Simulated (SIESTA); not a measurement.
The system is CdSnAs2.

```
Sn Cd As
1.0
    -3.07305    3.07305    6.02116
     3.07305   -3.07305    6.02116
     3.07305    3.07305   -6.02116
Sn Cd As
2 2 4
Direct
  0.50000 0.50000 0.00000
  0.25000 0.75000 0.50000
  0.75000 0.25000 0.50000
  0.00000 0.00000 0.00000
  0.87500 0.37964 0.00464
  0.12964 0.12500 0.50464
  0.37500 0.87036 0.99536
  0.62036 0.62500 0.49536
```

The cell is a database's computed one.

Base run:

- Program: SIESTA 5.4.2
- Functional: LDA
- Potentials or basis: PseudoDojo 0.4 standard (LDA files)
- Basis: DZP (energy shift 0.003 Ry; two zetas on semicore shells)
- Grid cutoff: 800 Ry
- Energy shift: 0.003 Ry
- k mesh: 6 × 6 × 6
- Occupations: fermi-dirac, width 0.05 eV
- Spin: no spin polarisation

Its results: band gap on the k mesh none (metal or under the smearing width); pressure -2.3 GPa; largest force 0.323 eV/Å.

Problem. The run is repeated on the same cell with these changes: functional from LDA to PBEsol; potentials or basis from PseudoDojo 0.4 standard (LDA files) to PseudoDojo 0.4 standard (PBEsol files). What comes out?

Solution. Band gap on the k mesh none (metal or under the smearing width); pressure -0.6 GPa; largest force 0.304 eV/Å.

Caveats: spin-orbit coupling is left out, which moves the levels of the heavy elements; the basis of atomic orbitals isn't converged, which shifts pressures, moduli and gaps.

Wall-clock times with 8 atoms in the input: LDA band structure, 3.7 min; PBEsol band structure, 3.9 min. They ran on one thread of Arm Neoverse V1. Launch command of the longer: `siesta < CdSnAs2.fdf > CdSnAs2.out 2>&1`. The times give a sense of scale, and aren't a controlled comparison. The hosts were shared with other jobs.
